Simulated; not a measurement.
BaMn2Sb2, 5 atoms in the cell. It takes space group I4/mmm (No. 139, tetragonal). The conventional cell has a = 4.530 Å, b = 4.530 Å, c = 12.944 Å, α = 90.00°, β = 90.00°, γ = 90.00°. Ba (site symmetry 4/mmm) is surrounded by 8 Sb at 3.66 Å and 8 Mn at 3.95 Å. Sb (site symmetry 4mm) is surrounded by 4 Mn at 2.70 Å. Around Mn (site symmetry -4m2) lie 4 Sb at 2.70 Å. The cell is a database's computed one.

```yaml
Program: an electronic-structure code
Task: single point
Functional: PBEsol
Potentials_or_basis: built-in PAW
Cutoff: "420 eV (not typed: the program's choice for these potentials)"
k_mesh: 8 × 8 × 8
Occupations: fermi-dirac, width 0.05 eV
Spin: collinear spin, antiferromagnetic start
Starting_moments: "[0.0, 0.0, 0.0, 4.0, -4.0] μB"
```

Potentials or basis: built-in PAW.

Launch:

```bash
$ dft run input.yaml --threads 2 --pin off --max-ram 5632MiB --backend cpu --events-out ev --progress --plain --runs-dir out
```

Hardware: 2 threads of Arm Neoverse V1 (shared host).

Task: Estimate the wall time of this run.

Result: Wall time 73 s on 2 threads of Arm Neoverse V1, with other jobs on the host, peak memory 0.8 GiB. Counts: scf iterations 13, plane waves 2573, k points 59, bands 47.
